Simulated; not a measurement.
TiC (Fm-3m), generalised stacking fault

Computed with an electronic-structure code, DFT PBE, scalar-relativistic, plane waves, PAW. The runs took a 420 eV cutoff, a Γ-centred 22×22×4 mesh and Gaussian smearing (0.15 eV). No spin polarisation. Energies are free energies at this smearing, counted from the undisturbed cell; pressure is positive in compression.

Zero of the scan (relaxed at this level):

```
Ti C
1.0
     2.16646   -2.16646    0.00000
     2.16646    0.00000   -2.16646
     8.66585    8.66585    8.66585
Ti C
6 6
Direct
  0.33333 0.33333 0.20833
  0.66667 0.66667 0.04167
  0.00000 0.00000 0.37500
  0.33333 0.33333 0.70833
  0.66667 0.66667 0.54167
  0.00000 0.00000 0.87500
  0.66667 0.66667 0.29167
  0.00000 0.00000 0.12500
  0.33333 0.33333 0.45833
  0.66667 0.66667 0.79167
  0.00000 0.00000 0.62500
  0.33333 0.33333 0.95833
```

The cut lies on the cell's a–b face, a (1 1 1) plane (indices in the standard cell, whose axes needn't be the Cartesian ones shown) of area 8.13 Å², between layers 1.25 Å apart. Vector c is tilted by f times 1·a + 1·b (length 5.307 Å) with the atoms' Cartesian places fixed: one unrelaxed fault a cell. The cell is metallic on the mesh throughout.

```
     f  γ (mJ/m²)
0.0000          0
0.1667       2696
0.3333       3446
0.5000       8802
```

Question: Predict the shear traction, the slope of γ along the slip (GPa) at each point.

Answer:
```csv
f,"shear traction, the slope of γ along the slip (GPa)"
0.0000,0.0
0.1667,31.9
0.3333,0.0
0.5000,170.3
```

Cost: 4 runs of about 22 core-minutes in all, on Arm Neoverse V1 (shared hosts).